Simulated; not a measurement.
# CdAu3: a trial structure relaxed, part 2 of 2

Aim: relax CdAu3 from this start, structure listed in a database for this formula (I4/mmm, No. 139), and see where it ends.

DFT PBE, scalar-relativistic, plane waves, PAW. The steps go on from the part before.

## 3. The relaxation

Contents of input.yaml:

```yaml
crystal:
  lattice:
    - [-2.09973422, 2.09973422, 4.10805551]
    - [2.09973422, -2.09973422, 4.10805551]
    - [2.09973422, 2.09973422, -4.10805551]
  atoms:
    - { symbol: Cd, position: [0.0, 0.0, 0.0] }
    - { symbol: Au, position: [0.75, 0.25, 0.5] }
    - { symbol: Au, position: [0.25, 0.75, 0.5] }
    - { symbol: Au, position: [0.5, 0.5, 0.0] }
basis:
  ecutwfc: 420
kpoints:
  mp_grid: { grid: [16, 16, 16] }
hamiltonian:
  xc: pbe
scf:
  occupations: { method: gaussian, width: 0.1 }
output:
  forces: true
  stress: true
  eigenvalues: true
relax:
  adjacent_minimum: "off"
  f_tol: 0.01
  max_steps: 80
  cell: { stress_tol: 0.05 }
```

Started as:

```bash
$ dft run input.yaml --threads 1 --pin off --max-ram 2560MiB --backend cpu --events-out ev --progress --plain --runs-dir out
```

Standard output:

```text
Warning: RAYON_NUM_THREADS=1 ignored (pool sized by the plan → 1); use --threads N
Engine: dft, aarch64-unknown-linux-gnu
Pseudopotentials: kind: paw
Pseudopotential: Cd, paw, valence charge 20, recommended cutoff 420 eV (normal), Cd.paw
Pseudopotential: Au, paw, valence charge 19, recommended cutoff 420 eV (normal), Au.paw
Functional definition: PBE
  parameter kappa = 0.804
  parameter beta = 0.06672455060314922
  exchange = pbe_x(kappa = kappa, mu = beta*pi^2/3)
  correlation = pbe_c(beta = beta)
Crystal: 4 atoms, lattice volume = 72.448 Å³
Basis set: ecut = 420 eV, 1401 PW (Γ), exchange–correlation on 72×72×72 points (8 copies of the dense FFT grid, shifted against one another)
Bands: 47, of which v1, the nominal top of the filled ones, is band 39 counted from 1 (38 counted from 0)
Symmetry: 16 space group operations
Space group: I4/mmm (ITA 139), of the structure as read, at distance tolerance 4.2e-5 Å
k-points: 349 of 4096
Non-local potential: Cd, projectors of the file, l = 0: 3, l = 1: 2, l = 2: 2, l = 3: 1
Non-local potential: Au, projectors of the file, l = 0: 3, l = 1: 2, l = 2: 2, l = 3: 1
PAW form: soft (Blöchl's): semilocal exchange-correlation on the pseudo side does not see the compensation charge
PAW one-centre angular grid: Cd, 590 points (default); XC on 64 Gauss nodes
PAW one-centre angular grid: Au, 590 points (default); XC on 64 Gauss nodes
Initial density: superposition of atomic densities (neutral atoms: chi_scale 0, normalization atom), corrected by the library's trained network
Initial wavefunctions: pseudopotential atomic-orbital guess
Functional: x = pbe(κ = 0.804, μ = 0.2195149727645171), c = pbe(β = 0.06672455060314922)
SCF iter   1: F=—  HF=-47702.947823 eV  |F-HF|=—  |Δ(HF+E_count)|=         —  Δρ=2.00e-3  dr2=3.05e-3  ethr=1.77e-3  ⟨swp⟩=6.3  Hψ=55349  notcnv=0  defer=211
preconditioner: auto → Kerker (q_TF=auto, 2.756 Å⁻¹)  [metal: Δε(μ)=0.011 eV  Ē_g=11.625 eV  σ=0.100 eV  W_gap=0.06  n_scr=30 (ndim 8)  ℏωp=29.3 eV  f_vac=0.000  D(μ)=1.03/eV (n_scr^D=2)]
SCF iter   2: F=—  HF=-47702.949751 eV  |F-HF|=—  |Δ(HF+E_count)|=   1.93e-3  Δρ=9.42e-4  dr2=5.47e-4  ethr=3.96e-6  ⟨swp⟩=2.3  Hψ=26783  notcnv=0  defer=267
SCF iter   3: F=—  HF=-47702.949839 eV  |F-HF|=—  |Δ(HF+E_count)|=   8.78e-5  Δρ=3.10e-4  dr2=6.22e-5  ethr=7.11e-7  ⟨swp⟩=2.0  Hψ=20501  notcnv=0  defer=267
SCF iter   4: F=—  HF=-47702.949838 eV  |F-HF|=—  |Δ(HF+E_count)|=   9.26e-7  Δρ=7.10e-5  dr2=3.98e-6  ethr=8.08e-8  ⟨swp⟩=2.0  Hψ=27907  notcnv=0  defer=267
SCF iter   5: F=—  HF=-47702.949838 eV  |F-HF|=—  |Δ(HF+E_count)|=   3.42e-7  Δρ=2.58e-5  dr2=5.46e-7  ethr=5.16e-9  ⟨swp⟩=2.4  Hψ=24198  notcnv=0  defer=267
SCF iter   6: F=-47702.949838 eV  HF=-47702.949838 eV  |F-HF|=8.89e-9  |Δ(HF+E_count)|=   1.07e-8  Δρ=6.30e-6  dr2=2.29e-8  ethr=1.30e-10  ⟨swp⟩=9.0  Hψ=69188  notcnv=0
SCF 1 converged in 6 iterations: F = -47702.949838 eV  dr2 = 2.29e-8
relax step   1: F+E_penalty+E_count = -47702.94983794 eV  Δ(F+E_penalty+E_count) = +0.000e0 eV  max|allowed force component| = 4.337e-18 eV/Å  Δτ_max = 0.0000 Å  P = +3.017 GPa  Ω = 72.448 Å³  (6 SCF iters, dr2 threshold 1.00e-7 eV, accepted)
Crystal: 4 atoms, lattice volume = 77.451 Å³
Basis set: ecut = 420 eV, 1511 PW (Γ), exchange–correlation on 72×72×72 points (8 copies of the dense FFT grid, shifted against one another)
Initial density: handed on by an earlier stage of this run
Initial wavefunctions: those handed on with the density
iter 1 solved again at ethr=9.35e-5 eV; its pass at ethr=3.10e-3 eV (dr2=7.20e-2 eV) is discarded
SCF iter   1: F=—  HF=-47702.940064 eV  |F-HF|=—  |Δ(HF+E_count)|=         —  Δρ=7.11e-3  dr2=7.41e-2  ethr=9.35e-5  ⟨swp⟩=1.3  Hψ=71616  notcnv=0
preconditioner: auto → Kerker (q_TF=auto, 2.726 Å⁻¹)  [metal: Δε(μ)=0.005 eV  Ē_g=11.102 eV  σ=0.100 eV  W_gap=0.03  n_scr=30 (ndim 8)  ℏωp=28.3 eV  f_vac=0.000  D(μ)=1.06/eV (n_scr^D=2)]
SCF iter   2: F=—  HF=-47702.924054 eV  |F-HF|=—  |Δ(HF+E_count)|=   1.60e-2  Δρ=3.55e-3  dr2=2.01e-2  ethr=9.35e-5  ⟨swp⟩=1.0  Hψ=16403  notcnv=0
SCF iter   3: F=—  HF=-47702.918660 eV  |F-HF|=—  |Δ(HF+E_count)|=   5.39e-3  Δρ=1.21e-3  dr2=1.93e-3  ethr=2.61e-5  ⟨swp⟩=1.9  Hψ=20308  notcnv=0  defer=1
SCF iter   4: F=—  HF=-47702.918118 eV  |F-HF|=—  |Δ(HF+E_count)|=   5.42e-4  Δρ=3.30e-4  dr2=1.26e-4  ethr=2.51e-6  ⟨swp⟩=2.1  Hψ=27961  notcnv=0  defer=2
SCF iter   5: F=—  HF=-47702.918088 eV  |F-HF|=—  |Δ(HF+E_count)|=   3.00e-5  Δρ=1.33e-4  dr2=1.87e-5  ethr=1.63e-7  ⟨swp⟩=2.0  Hψ=25766  notcnv=0  defer=2
SCF iter   6: F=—  HF=-47702.918084 eV  |F-HF|=—  |Δ(HF+E_count)|=   4.16e-6  Δρ=3.38e-5  dr2=9.92e-7  ethr=2.43e-8  ⟨swp⟩=2.2  Hψ=26178  notcnv=0  defer=2
SCF iter   7: F=-47702.918084 eV  HF=-47702.918084 eV  |F-HF|=2.64e-8  |Δ(HF+E_count)|=   3.28e-8  Δρ=8.43e-6  dr2=8.54e-8  ethr=5.19e-10  ⟨swp⟩=7.9  Hψ=68295  notcnv=0
SCF 2 converged in 7 iterations: F = -47702.918084 eV  dr2 = 8.54e-8
relax step   2: F+E_penalty+E_count = -47702.91808411 eV  Δ(F+E_penalty+E_count) = +3.175e-2 eV  max|allowed force component| = 1.041e-17 eV/Å  Δτ_max = 0.0000 Å  P = -4.419 GPa  Ω = 77.451 Å³  energy of the carried Pulay correction = -1.899e-3 eV  (7 SCF iters, dr2 threshold 4.00e-7 eV, rejected (line search))
Crystal: 4 atoms, lattice volume = 74.412 Å³
Basis set: ecut = 420 eV, 1457 PW (Γ), exchange–correlation on 72×72×72 points (8 copies of the dense FFT grid, shifted against one another)
iter 1 solved again at ethr=3.29e-5 eV; its pass at ethr=3.10e-3 eV (dr2=2.53e-2 eV) is discarded
SCF iter   1: F=—  HF=-47702.973489 eV  |F-HF|=—  |Δ(HF+E_count)|=         —  Δρ=4.31e-3  dr2=2.53e-2  ethr=3.29e-5  ⟨swp⟩=1.7  Hψ=81753  notcnv=0
preconditioner: auto → Kerker (q_TF=auto, 2.744 Å⁻¹)  [metal: Δε(μ)=0.012 eV  Ē_g=11.384 eV  σ=0.100 eV  W_gap=0.07  n_scr=30 (ndim 8)  ℏωp=28.9 eV  f_vac=0.000  D(μ)=1.02/eV (n_scr^D=2)]
SCF iter   2: F=—  HF=-47702.967994 eV  |F-HF|=—  |Δ(HF+E_count)|=   5.49e-3  Δρ=2.08e-3  dr2=6.47e-3  ethr=3.29e-5  ⟨swp⟩=1.0  Hψ=16406  notcnv=0
SCF iter   3: F=—  HF=-47702.966208 eV  |F-HF|=—  |Δ(HF+E_count)|=   1.79e-3  Δρ=7.11e-4  dr2=6.87e-4  ethr=8.40e-6  ⟨swp⟩=2.2  Hψ=20285  notcnv=0
SCF iter   4: F=—  HF=-47702.966004 eV  |F-HF|=—  |Δ(HF+E_count)|=   2.05e-4  Δρ=1.96e-4  dr2=3.70e-5  ethr=8.92e-7  ⟨swp⟩=2.2  Hψ=24502  notcnv=0  defer=1
SCF iter   5: F=—  HF=-47702.966000 eV  |F-HF|=—  |Δ(HF+E_count)|=   3.74e-6  Δρ=7.55e-5  dr2=5.66e-6  ethr=4.80e-8  ⟨swp⟩=2.1  Hψ=26345  notcnv=0  defer=2
SCF iter   6: F=—  HF=-47702.966009 eV  |F-HF|=—  |Δ(HF+E_count)|=   8.52e-6  Δρ=2.09e-5  dr2=3.27e-7  ethr=7.35e-9  ⟨swp⟩=2.1  Hψ=26870  notcnv=0  defer=2
SCF iter   7: F=—  HF=-47702.966009 eV  |F-HF|=—  |Δ(HF+E_count)|=   1.05e-9  Δρ=6.40e-6  dr2=4.49e-8  ethr=4.25e-10  ⟨swp⟩=2.0  Hψ=21850  notcnv=0  defer=2
SCF iter   8: F=—  HF=-47702.966009 eV  |F-HF|=—  |Δ(HF+E_count)|=   6.61e-9  Δρ=1.87e-6  dr2=3.59e-9  ethr=5.83e-11  ⟨swp⟩=2.0  Hψ=22472  notcnv=0  defer=2
SCF iter   9: F=—  HF=-47702.966009 eV  |F-HF|=—  |Δ(HF+E_count)|=  5.09e-10  Δρ=7.25e-7  dr2=5.72e-10  ethr=4.67e-12  ⟨swp⟩=2.0  Hψ=25337  notcnv=0  defer=2
SCF iter  10: F=—  HF=-47702.966009 eV  |F-HF|=—  |Δ(HF+E_count)|=  9.46e-11  Δρ=2.88e-7  dr2=6.01e-11  ethr=1.00e-12  ⟨swp⟩=2.2  Hψ=22259  notcnv=0  defer=2
SCF iter  11: F=-47702.966009 eV  HF=-47702.966009 eV  |F-HF|=1.46e-11  |Δ(HF+E_count)|=  7.28e-12  Δρ=7.45e-8  dr2=4.24e-12  ethr=1.00e-12  ⟨swp⟩=5.4  Hψ=54515  notcnv=0
SCF 3 converged in 11 iterations: F = -47702.966009 eV  dr2 = 4.24e-12
relax step   3: F+E_penalty+E_count = -47702.96600867 eV  Δ(F+E_penalty+E_count) = -1.617e-2 eV  max|allowed force component| = 6.939e-18 eV/Å  Δτ_max = 0.0000 Å  P = -0.325 GPa  Ω = 74.412 Å³  energy of the carried Pulay correction = -7.611e-4 eV  (11 SCF iters, accepted)
Crystal: 4 atoms, lattice volume = 74.243 Å³
Basis set: ecut = 420 eV, 1441 PW (Γ), exchange–correlation on 72×72×72 points (8 copies of the dense FFT grid, shifted against one another)
iter 1 solved again at ethr=1.89e-7 eV; its pass at ethr=3.10e-3 eV (dr2=1.46e-4 eV) is discarded
SCF iter   1: F=—  HF=-47702.966563 eV  |F-HF|=—  |Δ(HF+E_count)|=         —  Δρ=3.00e-4  dr2=9.94e-5  ethr=1.89e-7  ⟨swp⟩=2.3  Hψ=67840  notcnv=0
preconditioner: auto → Kerker (q_TF=auto, 2.745 Å⁻¹)  [metal: Δε(μ)=0.023 eV  Ē_g=11.411 eV  σ=0.100 eV  W_gap=0.13  n_scr=30 (ndim 8)  ℏωp=28.9 eV  f_vac=0.000  D(μ)=1.00/eV (n_scr^D=2)]
SCF iter   2: F=—  HF=-47702.966542 eV  |F-HF|=—  |Δ(HF+E_count)|=   2.16e-5  Δρ=1.51e-4  dr2=2.52e-5  ethr=1.29e-7  ⟨swp⟩=1.1  Hψ=16514  notcnv=0
SCF iter   3: F=—  HF=-47702.966534 eV  |F-HF|=—  |Δ(HF+E_count)|=   7.34e-6  Δρ=4.43e-5  dr2=3.21e-6  ethr=3.27e-8  ⟨swp⟩=1.5  Hψ=16682  notcnv=0
SCF iter   4: F=-47702.966533 eV  HF=-47702.966533 eV  |F-HF|=1.38e-7  |Δ(HF+E_count)|=   9.66e-7  Δρ=1.74e-5  dr2=2.38e-7  ethr=5.19e-10  ⟨swp⟩=3.5  Hψ=61756  notcnv=0
SCF 4 converged in 4 iterations: F = -47702.966533 eV  dr2 = 2.38e-7
relax step   4: F+E_penalty+E_count = -47702.96653325 eV  Δ(F+E_penalty+E_count) = -5.246e-4 eV  max|allowed force component| = 8.674e-18 eV/Å  Δτ_max = 0.0000 Å  P = -0.066 GPa  Ω = 74.243 Å³  energy of the carried Pulay correction = -6.966e-4 eV  (4 SCF iters, dr2 threshold 4.00e-7 eV, accepted)
Crystal: 4 atoms, lattice volume = 74.197 Å³
iter 1 solved again at ethr=1.36e-7 eV; its pass at ethr=3.10e-3 eV (dr2=1.04e-4 eV) is discarded
SCF iter   1: F=—  HF=-47702.967035 eV  |F-HF|=—  |Δ(HF+E_count)|=         —  Δρ=4.61e-4  dr2=9.50e-5  ethr=1.36e-7  ⟨swp⟩=3.0  Hψ=82644  notcnv=0
preconditioner: auto → Kerker (q_TF=auto, 2.745 Å⁻¹)  [metal: Δε(μ)=0.025 eV  Ē_g=11.417 eV  σ=0.100 eV  W_gap=0.14  n_scr=30 (ndim 8)  ℏωp=28.9 eV  f_vac=0.000  D(μ)=0.98/eV (n_scr^D=2)]
SCF iter   2: F=—  HF=-47702.967018 eV  |F-HF|=—  |Δ(HF+E_count)|=   1.67e-5  Δρ=2.60e-4  dr2=3.25e-5  ethr=1.23e-7  ⟨swp⟩=1.0  Hψ=16403  notcnv=0
SCF iter   3: F=—  HF=-47702.967011 eV  |F-HF|=—  |Δ(HF+E_count)|=   7.47e-6  Δρ=3.13e-5  dr2=1.04e-6  ethr=4.22e-8  ⟨swp⟩=2.6  Hψ=25835  notcnv=0
SCF iter   4: F=—  HF=-47702.967010 eV  |F-HF|=—  |Δ(HF+E_count)|=   1.44e-7  Δρ=1.29e-5  dr2=1.54e-7  ethr=1.35e-9  ⟨swp⟩=1.9  Hψ=19008  notcnv=0
SCF iter   5: F=-47702.967010 eV  HF=-47702.967010 eV  |F-HF|=1.13e-8  |Δ(HF+E_count)|=   3.36e-8  Δρ=3.43e-6  dr2=1.71e-8  ethr=8.64e-11  ⟨swp⟩=4.4  Hψ=52580  notcnv=0
SCF 5 converged in 5 iterations: F = -47702.967010 eV  dr2 = 1.71e-8
relax step   5: F+E_penalty+E_count = -47702.96701044 eV  Δ(F+E_penalty+E_count) = -4.772e-4 eV  max|allowed force component| = 6.939e-18 eV/Å  Δτ_max = 0.0000 Å  P = -0.006 GPa  Ω = 74.197 Å³  energy of the carried Pulay correction = -6.796e-4 eV  (5 SCF iters, dr2 threshold 6.65e-8 eV, accepted)
Crystal: 4 atoms, lattice volume = 74.190 Å³
Basis set: ecut = 420 eV, 1459 PW (Γ), exchange–correlation on 72×72×72 points (8 copies of the dense FFT grid, shifted against one another)
iter 1 solved again at ethr=1.70e-7 eV; its pass at ethr=3.10e-3 eV (dr2=1.31e-4 eV) is discarded
SCF iter   1: F=—  HF=-47702.967077 eV  |F-HF|=—  |Δ(HF+E_count)|=         —  Δρ=2.23e-4  dr2=2.03e-5  ethr=1.70e-7  ⟨swp⟩=2.8  Hψ=69098  notcnv=0
preconditioner: auto → Kerker (q_TF=auto, 2.745 Å⁻¹)  [metal: Δε(μ)=0.000 eV  Ē_g=11.418 eV  σ=0.100 eV  W_gap=0.00  n_scr=30 (ndim 8)  ℏωp=28.9 eV  f_vac=0.000  D(μ)=0.98/eV (n_scr^D=2)]
SCF iter   2: F=—  HF=-47702.967074 eV  |F-HF|=—  |Δ(HF+E_count)|=   2.67e-6  Δρ=1.26e-4  dr2=6.85e-6  ethr=2.64e-8  ⟨swp⟩=1.0  Hψ=16403  notcnv=0
SCF iter   3: F=—  HF=-47702.967073 eV  |F-HF|=—  |Δ(HF+E_count)|=   8.17e-7  Δρ=1.52e-5  dr2=2.65e-7  ethr=8.90e-9  ⟨swp⟩=2.5  Hψ=24700  notcnv=0
SCF iter   4: F=—  HF=-47702.967073 eV  |F-HF|=—  |Δ(HF+E_count)|=   4.67e-8  Δρ=7.35e-6  dr2=4.04e-8  ethr=3.45e-10  ⟨swp⟩=2.6  Hψ=25188  notcnv=0
SCF iter   5: F=-47702.967073 eV  HF=-47702.967073 eV  |F-HF|=1.74e-9  |Δ(HF+E_count)|=   6.04e-9  Δρ=1.47e-6  dr2=3.19e-9  ethr=1.30e-11  ⟨swp⟩=4.5  Hψ=53472  notcnv=0
SCF 6 converged in 5 iterations: F = -47702.967073 eV  dr2 = 3.19e-9
relax step   6: F+E_penalty+E_count = -47702.96707339 eV  Δ(F+E_penalty+E_count) = -6.294e-5 eV  max|allowed force component| = 8.674e-18 eV/Å  Δτ_max = 0.0000 Å  P = +0.001 GPa  Ω = 74.190 Å³  energy of the carried Pulay correction = -6.771e-4 eV  (5 SCF iters, dr2 threshold 1.00e-8 eV, accepted)
Initial wavefunctions: pseudopotential atomic-orbital guess (no wavefunctions were taken with the density)
iter 1 solved again at ethr=5.03e-9 eV; its pass at ethr=3.10e-3 eV (dr2=3.88e-6 eV) is discarded
SCF iter   1: F=—  HF=-47702.967503 eV  |F-HF|=—  |Δ(HF+E_count)|=         —  Δρ=2.82e-4  dr2=1.77e-6  ethr=5.03e-9  ⟨swp⟩=4.7  Hψ=109392  notcnv=0
preconditioner: auto → Kerker (q_TF=auto, 2.745 Å⁻¹)  [metal: Δε(μ)=0.001 eV  Ē_g=11.418 eV  σ=0.100 eV  W_gap=0.01  n_scr=30 (ndim 8)  ℏωp=28.9 eV  f_vac=0.000  D(μ)=0.98/eV (n_scr^D=2)]
SCF iter   2: F=—  HF=-47702.967659 eV  |F-HF|=—  |Δ(HF+E_count)|=   1.56e-4  Δρ=1.44e-4  dr2=4.56e-7  ethr=2.30e-9  ⟨swp⟩=1.0  Hψ=16403  notcnv=0
SCF iter   3: F=—  HF=-47702.967713 eV  |F-HF|=—  |Δ(HF+E_count)|=   5.47e-5  Δρ=8.86e-6  dr2=4.02e-9  ethr=5.93e-10  ⟨swp⟩=1.9  Hψ=27972  notcnv=0
SCF iter   4: F=—  HF=-47702.967714 eV  |F-HF|=—  |Δ(HF+E_count)|=   1.73e-7  Δρ=1.02e-6  dr2=5.40e-10  ethr=5.22e-12  ⟨swp⟩=2.0  Hψ=25360  notcnv=0
SCF iter   5: F=—  HF=-47702.967714 eV  |F-HF|=—  |Δ(HF+E_count)|=  9.31e-10  Δρ=2.73e-7  dr2=7.87e-11  ethr=1.00e-12  ⟨swp⟩=1.9  Hψ=19098  notcnv=0
SCF iter   6: F=-47702.967714 eV  HF=-47702.967714 eV  |F-HF|=0.00e0  |Δ(HF+E_count)|=    0.00e0  Δρ=9.33e-8  dr2=1.25e-11  ethr=1.00e-12  ⟨swp⟩=4.6  Hψ=52972  notcnv=0
SCF 7 converged in 6 iterations: F = -47702.967714 eV  dr2 = 1.25e-11
relax step   7: F+E_penalty+E_count = -47702.96771351 eV  Δ(F+E_penalty+E_count) = -6.401e-4 eV  max|allowed force component| = 7.806e-18 eV/Å  Δτ_max = 0.0000 Å  P = -0.005 GPa  Ω = 74.190 Å³  stress off target by 4.96e-3 GPa  SCF on the basis re-selected at this cell (its energy is not comparable with the rows above)  (6 SCF iters)
basis re-selected at this cell: Δ(F+E_penalty+E_count) = -6.401e-4 eV, ΔP = -0.006 GPa vs the last step (what re-selecting the basis moved, of the pressure what is left beyond the Pulay correction that the steps carried, after the strain that the cell walked since its last selection, with what the two solves' SCF thresholds leave and, on support functions, any second-order correction that the steps lacked; it is no measure of the basis error at this ecutwfc). This SCF's stress stands 4.96e-3 GPa from its target on what of the cell is left free (relax.cell.stress_tol is 5.00e-2 GPa) and its largest allowed force component is 7.81e-18 eV/Å (relax.f_tol is 1.00e-2 eV/Å): within both
SCF converged after 6 iterations
Free energy (F): -47702.967714 eV
Harris-Foulkes:  -47702.967714 eV  (|F-HF|=0.00e0)
Internal energy: -47702.962836 eV  (E = F + TS)
E sigma→0 (E₀):  -47702.965275 eV
Entropy (-TS):   -0.004877 eV (-1.219 meV/atom)
Fermi energy:    18.330971 eV
--- Per-component energies (eV) ---
  E_band       = -1066.919898
  E_kinetic    = 2317.519868
  E_local      = -8160.857251  (includes V_loc(G=0)·N_el)
  E_nonlocal   = 254.860443
  E_hartree    = 3596.307448
  E_xc         = -860.665286
  E_vxc        = -1047.187788  (∫ρ·V_xc dr)
  E_paw        = -33202.652246  (= ΣΔE_a)
  E_vpaw       = -1623.874272  (= ΣTr[D̂ρ^β])
  E_aug_tail   = 0.004269  (compensation charges beyond the density's cutoff)
  E_ewald      = -11647.480081
  E_smearing   = -0.004877  (= −TS)
  E_closure    = -0.000000  (closes the sum)
  Σ components = -47702.967714   (vs F -47702.967714, Δ=0.00e0)
--- Forces (eV/Å), atoms counted from 1 ---
  atom   1  Cd    -0.00000000     0.00000000     0.00000000
  atom   2  Au     0.00000000    -0.00000000     0.00000000
  atom   3  Au     0.00000000    -0.00000000     0.00000000
  atom   4  Au    -0.00000000     0.00000000     0.00000000
  max |Σ_I F_I| component: 2.43e-17 eV/Å
--- Stress (GPa, compression-positive) ---
       -0.004957       0.000000       0.000000
        0.000000      -0.004957       0.000000
        0.000000      -0.000000      -0.004302
  P = ⅓ Tr σ = -0.0047 GPa (-0.047 kbar)
--- Band table (eV; the first three rows and the last of 349) ---
  k-point 0: bands = ["-87.1624", "-87.1568", "-87.1432", "-84.3625", "-45.4251", "-45.4251", "-45.4198", "-38.6563", "-38.6349", "-38.6349", "-38.6148", "-38.6148", "-38.6141", "-38.5525", "-38.5525", "-38.5337", "8.9696", "9.4079", "9.4132", "9.4576", "9.5771", "9.5771", "12.6172", "12.6426", "12.7688", "13.2514", "13.2514", "13.5944", "13.5944", "13.9976", "14.8895", "14.8900", "15.0276", "15.6350", "15.6517", "15.6517", "16.3687", "18.8486", "21.8638", "22.2356", "22.9315", "23.3237", "23.3237", "23.3264", "23.3264", "25.4543", "26.5384"]
  k-point 1: bands = ["-87.1623", "-87.1569", "-87.1432", "-84.3625", "-45.4251", "-45.4251", "-45.4198", "-38.6561", "-38.6348", "-38.6318", "-38.6225", "-38.6150", "-38.6066", "-38.5555", "-38.5525", "-38.5339", "9.0514", "9.4164", "9.4323", "9.4708", "9.5687", "9.5798", "12.6587", "12.6641", "12.7879", "13.1989", "13.2936", "13.5717", "13.5929", "13.9965", "14.8780", "14.8899", "15.0340", "15.4795", "15.5870", "15.6084", "16.2919", "19.1121", "21.5173", "21.5852", "22.7482", "22.8043", "22.9197", "24.0622", "24.2613", "25.9736", "26.9091"]
  k-point 2: bands = ["-87.1620", "-87.1571", "-87.1432", "-84.3625", "-45.4251", "-45.4251", "-45.4198", "-38.6557", "-38.6344", "-38.6303", "-38.6232", "-38.6156", "-38.5990", "-38.5638", "-38.5523", "-38.5347", "9.2766", "9.4388", "9.4989", "9.5079", "9.5435", "9.5861", "12.6498", "12.7992", "12.8556", "13.1024", "13.4156", "13.5068", "13.5950", "14.0010", "14.8525", "14.8697", "15.0532", "15.0875", "15.4513", "15.4540", "16.1338", "19.7762", "20.8820", "21.0139", "21.8388", "22.0544", "22.5488", "25.3326", "25.7835", "25.8636", "26.9179"]
  k-point 348: bands = ["-87.1617", "-87.1568", "-87.1438", "-84.3625", "-45.4251", "-45.4251", "-45.4196", "-38.6546", "-38.6546", "-38.6278", "-38.6134", "-38.5863", "-38.5863", "-38.5634", "-38.5612", "-38.5612", "9.2584", "9.3794", "9.4427", "9.4427", "9.4856", "11.1532", "11.4237", "12.4414", "12.7743", "12.9449", "12.9449", "13.2485", "14.2709", "14.6939", "14.7693", "14.7693", "15.3471", "15.5270", "15.9072", "15.9072", "15.9190", "16.3671", "18.8204", "18.8204", "22.5225", "22.9658", "27.0204", "27.3428", "27.3428", "27.6648", "31.3689"]
--- Relaxed structure (6 steps of the walk, 5 accepted, 1 SCFs on fresh bases) ---
  F+E_penalty+E_count = -47702.96771351 eV   max|allowed force component| = 7.806e-18 eV/Å   (the final SCF, on the basis selected at the relaxed cell)
  cell:  # Å, volume = 74.1895 Å³
    - [-2.101930020536543, 2.101930020536543, 4.19803537405197]
    - [2.101930020536543, -2.101930020536543, 4.19803537405197]
    - [2.101930020536543, 2.101930020536543, -4.19803537405197]
  atoms:
    - { symbol: Cd, position: [-1.8313199096140353e-36, -2.2074775162600252e-35, -2.0243455252986216e-35] }
    - { symbol: Au, position: [0.75, 0.25, 0.5] }
    - { symbol: Au, position: [0.25, 0.75, 0.5] }
    - { symbol: Au, position: [0.5, 0.5, -4.787728069783558e-35] }
```

It took 5.8 min on 1 thread of Arm Neoverse V2, shared host; peak memory 0.99 GiB.

The steps of the relaxation:

| step | energy from step 1 (eV/cell) | largest force component (eV/Å) | pressure (GPa) | volume (Å³) |
| --- | --- | --- | --- | --- |
| 1 | 0.0000 | 0.0000 | 3.02 | 72.45 |
| 2 | 0.0318 | 0.0000 | -4.42 | 77.45 |
| 3 | -0.0162 | 0.0000 | -0.32 | 74.41 |
| 4 | -0.0167 | 0.0000 | -0.07 | 74.24 |
| 5 | -0.0172 | 0.0000 | -0.01 | 74.20 |
| 6 | -0.0172 | 0.0000 | 0.00 | 74.19 |
| 7 | -0.0179 | 0.0000 | 0.00 | 74.19 |

Step 1 is the start. Step 7 repeats the geometry before it on a plane-wave basis chosen anew for that cell, so its energy need not be comparable with the rows above. Step 2 was tried and not accepted.

Lengths and angles in the start's conventional setting:

|  | before | after | change |
| --- | --- | --- | --- |
| a (Å) | 4.199 | 4.204 | +0.1 % |
| b (Å) | 4.199 | 4.204 | +0.1 % |
| c (Å) | 8.216 | 8.396 | +2.2 % |
| volume (Å³/atom) | 18.11 | 18.55 | +2.4 % |
| shortest distance (Å) | 2.937 | 2.971 | +1.1 % |
| space group (0.01 Å) | I4/mmm | I4/mmm | same |

The run keeps the 16 symmetry operations of the start, so it could not have lowered the symmetry.

## 4. Results

The summary covers parts 1 to 2. Changes of volume or cell count from the first structure of part 1.

Formation energies count from the elements, computed with the same settings in runs not shown here.

| quantity | value |
| --- | --- |
| cell (conventional) | a = 4.204 Å, b = 4.204 Å, c = 8.396 Å, α = 90.00°, β = 90.00°, γ = 90.00° |
| space group | I4/mmm (No. 139) |
| volume | 18.55 Å³/atom |
| gap on the mesh | none (metal) |
| formation energy from the elements | -0.134 eV/atom |

**Reading.** The space group stayed I4/mmm, and from the first guess the volume went from 18.11 to 18.55 Å³/atom. With -0.13 eV/atom it lies under the elements, which doesn't yet make it stable against other compounds of them. Spin-orbit coupling is left out for Au.
